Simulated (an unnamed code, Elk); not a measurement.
## Do two all-electron codes agree on ZnSe?

```
CELL_PARAMETERS angstrom
3.98000 0.00000 0.00000
-1.99000 3.44678 0.00000
0.00000 0.00000 6.53000
ATOMIC_POSITIONS crystal
Zn 0.33333 0.66667 0.00000
Zn 0.66667 0.33333 0.50000
Se 0.33333 0.66667 0.38500
Se 0.66667 0.33333 0.88500
```

Atom numbers follow the list: Zn1, Zn2, Se3, Se4.

The cell is COD entry 9008879, as deposited and not checked against the literature; nothing was relaxed.

Methods: DFT, PBE, all-electron LAPW, scalar-relativistic (unnamed code); DFT, PBE, all-electron APW+lo, Dirac cores, scalar-relativistic bands (Elk 11.2.3 with local patches).

For LAPW: a Γ-centred 9×9×5 k mesh, Fermi–Dirac smearing of 0.01 eV, basis error target 0.5 meV/atom, no spin polarisation. Elk uses a Γ-centred 8×8×5 k mesh, Fermi–Dirac smearing of 0.0272 eV, R·Kmax = 8 on the mean sphere radius, lmax = 10.

Levels are in eV from the valence-band top of each run, named by the unnamed code's filling and matched by band index.

Give the gap or its absence and band levels at some symmetry points as each program finds them.

Gap: 1.43 eV, direct at Γ.
| quantity | unnamed code | Elk | difference |
| --- | --- | --- | --- |
| band gap (eV) | 1.433 | 1.421 | -0.012 |
| third level below zero at K (0.333, 0.333, 0.000) | -2.290 | -2.293 | -0.003 |
| highest filled level at K (0.333, 0.333, 0.000) | -2.266 | -2.268 | -0.002 |
| lowest empty level at K (0.333, 0.333, 0.000) | 4.037 | 4.041 | +0.004 |
| third empty level at K (0.333, 0.333, 0.000) | 5.530 | 5.517 | -0.013 |
| third level below zero at H (0.333, 0.333, 0.500) | -3.154 | -3.156 | -0.002 |
| highest filled level at H (0.333, 0.333, 0.500) | -1.280 | -1.284 | -0.004 |
| lowest empty level at H (0.333, 0.333, 0.500) | 3.831 | 3.822 | -0.009 |
| third empty level at H (0.333, 0.333, 0.500) | 6.110 | 6.115 | +0.005 |
| third level below zero at Γ (0.000, 0.000, 0.000) | -0.032 | -0.033 | -0.001 |
| lowest empty level at Γ (0.000, 0.000, 0.000) | 1.433 | 1.421 | -0.012 |
| third empty level at Γ (0.000, 0.000, 0.000) | 5.698 | 5.684 | -0.014 |

How closely do the listed levels (all under 8 eV) agree, and where least?

On average within 6 meV; the largest difference is 14 meV, for the third empty level at Γ (0.000, 0.000, 0.000). Mesh, smearing or basis can differ between the runs, so the differences give a measure of numerical error and don't rank the programs.

Wall time with 4 atoms in the input: unnamed code, 2.4 min, on one thread (processor not recorded). The unnamed code was a development build.
